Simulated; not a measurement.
**Does CaSiO3 in Pm-3m form from CaO and SiO2?**

Plane-wave DFT with scalar-relativistic PAW potentials, cutoff 420 eV, Γ-centred meshes chosen by cell and gap, Gaussian smearing with energies taken to zero width. Every cell was relaxed (cell and atoms) in a run of its own, within the symmetry of its start. Functional: PBE.

The ternary relaxed to Pm-3m, 5 atoms in the computed cell, a = 3.606 Å; sites (symmetry × multiplicity) Ca m-3m × 1, Si m-3m × 1, O 4/mm.m × 3.

Total energies hold large constants for each element; a whole number of eV per atom of each element is taken off below, which cancels in a balanced reaction.

| compound | lowest structure computed | structures tried | V (Å³/atom) | gap on mesh (eV) | E (eV per formula unit, common shift removed) |
| --- | --- | --- | --- | --- | --- |
| CaSiO3 | Pm-3m | 1 | 9.38 | 3.53 | -13.4344 |
| CaO | Fm-3m | 3 | 14.09 | 3.66 | -5.7228 |
| SiO2 | I-42d | 29 | 15.52 | 5.74 | -8.1047 |

Problem. Balance the reaction and work out its energy at 0 K.

Solution. The balance is CaO + SiO2 → CaSiO3. ΔE = 0.393 eV per formula unit, 79 meV/atom, and the volume changes by -37.3 %. This form of the ternary lies above these binaries, so at 0 K it is at best metastable, by at least this much. The ternary is denser, so pressure favours it: ΔE/ΔV with rigid cells gives about 2 GPa, a scale only, since the binaries may first turn into denser forms of their own. Against the elements it is bound by 2.77 eV/atom, 35 times the size of this reaction energy: the binaries together are bound more strongly still, and stability is decided by the small difference. A lower form of a binary that wasn't tried would raise the value, and a lower form of the ternary would lower it. This functional puts SiO2 lowest in I-42d, which isn't its usual phase at room temperature.

Time and hardware: 6 timed runs behind this needed 1.4 to 39 s of wall time each (median 5.8 s), on 1 to 4 threads of various AMD EPYC and Arm Neoverse processors (where recorded). Some hosts were shared with other jobs. The program was a development build.
